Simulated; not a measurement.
The cell is the one relaxed in the Materials Project (mp-1018026), not relaxed further here; entries there can be hypothetical.

LiAg: DFT, PBE, all-electron LAPW, scalar-relativistic.

Command: `dft run input.yaml --threads 1 --pin off --max-ram 3072MiB --backend cpu --events-out ev --progress --plain --runs-dir out` The run took about 44 s on 1 thread of a shared machine.

```yaml
crystal:
  lattice:
    - [-2.3281368, 2.3281368, 3.02660183]
    - [2.3281368, -2.3281368, 3.02660183]
    - [2.3281368, 2.3281368, -3.02660183]
  atoms:
    - { symbol: Li, position: [0.25, 0.75, 0.5] }
    - { symbol: Li, position: [0.5, 0.5, 0.0] }
    - { symbol: Ag, position: [0.75, 0.25, 0.5] }
    - { symbol: Ag, position: [0.0, 0.0, 0.0] }
kpoints:
  mp_grid: { grid: [10, 10, 10] }
  band_path:
    path:
      - [0.0, 0.0, 0.0]
      - [0.0, 0.0, 0.5]
      - [0.25, 0.25, 0.25]
      - [0.0, 0.5, 0.0]
      - [0.0, 0.0, 0.0]
      - [0.5, 0.5, -0.5]
      - [0.397926649, 0.602073351, -0.397926649]
      - [-0.397926649, 0.397926649, 0.397926649]
      - [0.0, 0.0, 0.0]
    npoints: 8
scf:
  occupations: { method: fermi_dirac, width: 0.08 }
hamiltonian:
  xc: pbe
  pseudopotentials: { kind: all_electron, lapw: { basis_error: 0.001 } }
output:
  forces: true
  stress: true
  eigenvalues: true
  populations: true
  dos: { projected: true, de: 0.2, e_range: [-14, 8] }
```

Output:

```
Li: projections on atomic orbitals take those of the free atom 1s2 2s1, of charge +0.00 (hamiltonian.pseudopotentials.projection_atoms)
Ag: projections on atomic orbitals take those of the free atom 1s2 2s2 2p6 3s2 3p6 3d10 4s2 4p6 4d10 5s1, of charge +0.00 (hamiltonian.pseudopotentials.projection_atoms)
LAPW: plane waves up to 8.312 Å⁻¹, error target 1.0e-3 eV per atom; small_component_spin mean_spin; Li in spheres of 1.388 Å, 3 of its electrons in bands, Dirac shells []; Ag in spheres of 1.388 Å, 19 of its electrons in bands, Dirac shells []
Engine: dft
Pseudopotentials: kind: all_electron
Pseudopotential: Li, LAPW, valence charge 3, Koelling and Harmon's equation, gaussian nucleus
Pseudopotential: Ag, LAPW, valence charge 19, Koelling and Harmon's equation, gaussian nucleus
Functional definition: PBE
  parameter kappa = 0.804
  parameter beta = 0.06672455060314922
  exchange = pbe_x(kappa = kappa, mu = beta*pi^2/3)
  correlation = pbe_c(beta = beta)
Crystal: 4 atoms, lattice volume = 65.619 Å³
Basis set: ecut = 263.24298207867025 eV, 629 PW (Γ), exchange–correlation at level 2
Bands: 27, of which v1, the nominal top of the filled ones, is band 22 counted from 1 (21 counted from 0)
Symmetry: 16 space group operations
Space group: I41/amd (ITA 141), of the structure as read, at distance tolerance 4.0e-5 Å
k-points: 102 of 1000
Non-local potential: Li, projectors of the file, none
Non-local potential: Ag, projectors of the file, none
Initial density: superposition of atomic densities (chi_scale 0.1, normalization cell, long waves kept (reshape's long-wave potential 0.00 eV rms))
Initial wavefunctions: plane waves of lowest kinetic energy (no species holds an atomic orbital)
Functional: x = pbe(κ = 0.804, μ = 0.2195149727645171), c = pbe(β = 0.06672455060314922)
iter 1 solved again at ethr=2.12e-3 eV; its pass at ethr=1.00e-1 eV (dr2=9.34e-1 eV) is discarded
SCF iter   1: F=—  HF=-289723.930014 eV  |F-HF|=—  |Δ(HF+E_count)|=         —  Δρ=2.88e-2  dr2=9.36e-1  ethr=2.12e-3  ⟨swp⟩=2.0  Hψ=18010  notcnv=0
preconditioner: auto → Kerker (q_TF=auto, 2.552 Å⁻¹)  [metal: Δε(μ)=0.013 eV  Ē_g=7.546 eV  σ=0.080 eV  W_gap=0.04  n_scr=14 (ndim 8)  ℏωp=22.5 eV  f_vac=0.000  D(μ)=1.16/eV (n_scr^D=8)]
iter 2 solved again at ethr=2.16e-5 eV; its pass at ethr=2.12e-3 eV (dr2=9.49e-3 eV) is discarded
SCF iter   2: F=—  HF=-289723.169036 eV  |F-HF|=—  |Δ(HF+E_count)|=   7.61e-1  Δρ=3.66e-3  dr2=9.55e-3  ethr=2.16e-5  ⟨swp⟩=2.4  Hψ=15038  notcnv=0
SCF iter   3: F=—  HF=-289722.795855 eV  |F-HF|=—  |Δ(HF+E_count)|=   3.73e-1  Δρ=5.69e-3  dr2=3.79e-2  ethr=2.16e-5  ⟨swp⟩=3.0  Hψ=9471  notcnv=0
SCF iter   4: F=—  HF=-289722.785003 eV  |F-HF|=—  |Δ(HF+E_count)|=         —  Δρ=2.91e-3  dr2=1.20e-2  ethr=2.16e-5  ⟨swp⟩=2.8  Hψ=7879  notcnv=0
the basis was enlarged: its passes take 149.2 KiB over the memory plan, 1 of 1 planned eigensolver slots
SCF iter   5: F=—  HF=-289722.783275 eV  |F-HF|=—  |Δ(HF+E_count)|=   1.73e-3  Δρ=6.03e-4  dr2=1.78e-4  ethr=2.16e-5  ⟨swp⟩=2.8  Hψ=7967  notcnv=0
SCF iter   6: F=—  HF=-289722.783159 eV  |F-HF|=—  |Δ(HF+E_count)|=   1.16e-4  Δρ=2.01e-4  dr2=4.15e-5  ethr=4.06e-7  ⟨swp⟩=2.8  Hψ=7895  notcnv=0
SCF iter   7: F=—  HF=-289722.783170 eV  |F-HF|=—  |Δ(HF+E_count)|=   1.12e-5  Δρ=6.65e-5  dr2=6.61e-6  ethr=9.43e-8  ⟨swp⟩=2.0  Hψ=7731  notcnv=0
SCF iter   8: F=—  HF=-289722.783168 eV  |F-HF|=—  |Δ(HF+E_count)|=   2.26e-6  Δρ=1.83e-5  dr2=3.01e-7  ethr=1.50e-8  ⟨swp⟩=2.0  Hψ=7736  notcnv=0
SCF iter   9: F=-289722.783168 eV  HF=-289722.783168 eV  |F-HF|=1.75e-10  |Δ(HF+E_count)|=   1.26e-7  Δρ=2.07e-6  dr2=2.87e-9  ethr=6.85e-10  ⟨swp⟩=2.8  Hψ=7920  notcnv=0
SCF 1 converged in 9 iterations: F = -289722.783168 eV  dr2 = 2.87e-9
NSCF: frozen V_eff on 65 k-points
SCF converged after 9 iterations
Free energy (F): -289722.783168 eV
Harris-Foulkes:  -289722.783168 eV  (|F-HF|=1.75e-10)
Internal energy: -289722.755517 eV  (E = F + TS)
E sigma→0 (E₀):  -289722.769342 eV
Entropy (-TS):   -0.027651 eV (-6.913 meV/atom)
Fermi energy:    10.651128 eV
--- Per-component energies (eV) ---
  E_band       = -854.192851
  E_kinetic    = 302904.752519
  E_xc         = -8235.323019
  E_electrostatic = -584392.185017  (all electrons and nuclei)
  E_smearing   = -0.027651  (= −TS)
  E_closure    = 0.000000  (closes the sum)
  E_atoms      = -289712.738353  (free atoms, spherical and without spin; not in F)
  Σ components = -289722.783168   (vs F -289722.783168, Δ=0.00e0)
  Basis errors (estimates in eV, not in F): energy 1.4e-4 per atom: plane waves 1.2e-4 (6.2e-5 summed), levels above the bands 2.0e-36, relativity 2.9e-8, radial functions 1.5e-5, core shells 1.4e-6; eigenvalues (radial functions only) 8.6e-7; not estimated: angular momenta, meshes, grids; target (lapw.basis_error) 1.0e-3; muffin-tin radii Li 1.388 Å, Ag 1.388 Å
--- Forces (eV/Å), atoms counted from 1 ---
  atom   1  Li     0.00000000    -0.00000000     0.00000000
  atom   2  Li     0.00000000    -0.00000000     0.00000000
  atom   3  Ag     0.00000000     0.00000000     0.00000000
  atom   4  Ag     0.00000000     0.00000000     0.00000000
  max |Σ_I F_I| component: 8.67e-18 eV/Å
--- Stress (GPa, compression-positive) ---
        1.554337       0.000000      -0.000000
        0.000000       1.554337      -0.000000
       -0.000000      -0.000000       1.554007
  P = ⅓ Tr σ = 1.5542 GPa (15.542 kbar)
--- Band table (eV; the first three rows and the last of 102) ---
  k-point 0: bands = ["-81.5136", "-81.4933", "-45.0047", "-45.0045", "-45.0045", "-44.9423", "-44.9261", "-44.9261", "-35.5812", "-35.5460", "4.4641", "5.3517", "5.3726", "5.4695", "5.4695", "5.4802", "6.3376", "6.3376", "6.5116", "6.9801", "7.1092", "15.3389", "15.6126", "15.6454", "15.6454", "16.0771", "16.0771"]
  k-point 1: bands = ["-81.5131", "-81.4938", "-45.0060", "-45.0059", "-45.0026", "-44.9404", "-44.9281", "-44.9253", "-35.5803", "-35.5468", "4.5841", "5.2423", "5.3722", "5.4695", "5.4722", "5.6523", "6.2399", "6.3850", "6.5397", "6.9674", "7.1210", "14.2372", "14.2872", "15.5017", "15.7120", "16.0020", "16.4049"]
  k-point 2: bands = ["-81.5116", "-81.4952", "-45.0094", "-45.0089", "-44.9971", "-44.9358", "-44.9337", "-44.9235", "-35.5777", "-35.5493", "4.9313", "5.1207", "5.3689", "5.4692", "5.5786", "5.8528", "6.0119", "6.5266", "6.6368", "6.8752", "7.1780", "12.9654", "12.9866", "13.5555", "15.5661", "15.8461", "17.0828"]
  k-point 101: bands = ["-81.5034", "-81.5034", "-45.0165", "-45.0165", "-44.9738", "-44.9738", "-44.9143", "-44.9143", "-35.5633", "-35.5633", "5.3103", "5.3103", "5.5272", "5.5272", "6.1172", "6.1172", "6.2647", "6.2647", "6.9259", "6.9259", "9.0301", "9.0301", "10.3834", "10.3834", "14.7980", "14.7980", "21.5889"]
--- Löwdin populations: 4 sites ---
  site symbol       q [e]
     0     Li      2.7504
     1     Li      2.7504
     2     Ag     47.0578
     3     Ag     47.0578
  spilling = 0.003837 (of n_electrons = 100.000000)
```

populations.tsv:

```
# site	symbol	l	j	q
# orbitals = lowdin
# n_electrons = 100.000000
# spilling = 0.003837
# projection_atom_Li: 1s2 2s1
# projection_atom_Ag: 1s2 2s2 2p6 3s2 3p6 3d10 4s2 4p6 4d10 5s1
0	Li	0_1S	-	1.988449
0	Li	0_2S	-	0.761961
1	Li	0_1S	-	1.988449
1	Li	0_2S	-	0.761961
2	Ag	0_1S	-	1.999998
2	Ag	0_2S	-	1.999932
2	Ag	0_3S	-	1.998935
2	Ag	0_4S	-	1.984042
2	Ag	0_5S	-	1.187887
2	Ag	1_2P	-	6.000000
2	Ag	1_3P	-	5.999985
2	Ag	1_4P	-	5.998058
2	Ag	2_3D	-	9.999999
2	Ag	2_4D	-	9.888921
3	Ag	0_1S	-	1.999998
3	Ag	0_2S	-	1.999932
3	Ag	0_3S	-	1.998935
3	Ag	0_4S	-	1.984042
3	Ag	0_5S	-	1.187887
3	Ag	1_2P	-	6.000000
3	Ag	1_3P	-	5.999985
3	Ag	1_4P	-	5.998058
3	Ag	2_3D	-	9.999999
3	Ag	2_4D	-	9.888921
```
